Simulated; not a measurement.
Crystal: SnAu (Yuanjiangite).

```
CELL_PARAMETERS angstrom
4.31400 0.00000 0.00000
-2.15700 3.73603 0.00000
0.00000 0.00000 5.51200
ATOMIC_POSITIONS crystal
Au 0.00000 0.00000 0.50000
Au 0.00000 0.00000 0.00000
Sn 0.66667 0.33333 0.75000
Sn 0.33333 0.66667 0.25000
```

Base run:

| Quantity | Value |
| --- | --- |
| Program | unnamed code |
| Functional | r2SCAN |
| Potentials or basis | built-in PAW |
| Cutoff | 500 eV |
| Density cutoff | 2000 eV |
| k mesh | 7 × 7 × 5 |
| Occupations | fermi-dirac, width 0.05 eV |
| Spin | no spin polarisation |

Its results: band gap on the k mesh none (metal or under the smearing width); pressure 3.3 GPa.

**Question.** The run is repeated on the same cell with these changes: functional from r2SCAN to PBEsol; cutoff from 500 eV to 420 eV; density cutoff from 2000 eV to 1680 eV. What comes out?

**Answer.** Band gap on the k mesh none (metal or under the smearing width); pressure 1.5 GPa.

Caveats: the PAW data sets come from PBE, with cores solved anew for the run's functional, which leaves a small shift of forces and pressure.

Not every run made on this cell is shown here.

Wall time of the runs with 4 atoms in the input: r2SCAN band structure, 6.2 s on 2 threads of AMD EPYC 9R45 (Zen 5); PBEsol band structure, 8 s on 2 threads of Intel Xeon Platinum 8488C (Sapphire Rapids). The times give a sense of scale, and aren't a controlled comparison. The hosts were shared, so the times are rough. The program was a development build.
